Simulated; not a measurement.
## BaVO$_{3}$: computed properties

Computed with an electronic-structure code, DFT r2SCAN, scalar-relativistic, plane waves, PAW.

Cutoff 500 eV; k points 10×10×10 on the computed 5-atom cell (Γ-centred); Gaussian smearing, width 0.10 eV; collinear spin from starting moments 0 0.96 0 0 0 μB.

The structure is relaxed at this level of theory with its symmetry kept. Whether it is the stable form of this composition wasn't checked.

```
Ba V O
1.0
     3.93558    0.00000    0.00000
     0.00000    3.93558    0.00000
     0.00000    0.00000    3.93558
Ba V O
1 1 3
Direct
  0.00000 0.00000 0.00000
  0.50000 0.50000 0.50000
  0.50000 0.00000 0.50000
  0.00000 0.50000 0.50000
  0.50000 0.50000 0.00000
```

```json
{
 "Space group": "Pm-3m (No. 221)",
 "Volume per atom": "12.19 Å³",
 "Formation energy from the elements' standard states (uncorrected)": "-2.955 eV/atom",
 "Generalised Kohn–Sham band gap": "none (metal)",
 "Density of states at the Fermi level": "1.45 states/eV per cell",
 "Löwdin character within 0.5 eV of the Fermi level": "V 3d 71 %, O 2p 26 %",
 "Bulk modulus": "186 GPa",
 "Its pressure derivative": "4.5",
 "Bader charges (e)": "Ba (1 in the cell) 1.58, V (1 in the cell) 2.15, O (3 in the cell) -1.24",
 "Total moment": "1.00 μB per cell",
 "Site moments (μB; atoms counted from 1 over the whole cell)": "V (atom 2) 0.87"
}
```

The state reached may not be the lowest one. Spin-orbit coupling is left out, which matters for the bands of heavy elements.

Only this magnetic start was tried.

Symmetry holds off the tilts and polar distortions that many cubic perovskites undergo.

Cost: 6 runs of about 6.2 core-minutes in all, on Arm Neoverse V2 (shared hosts).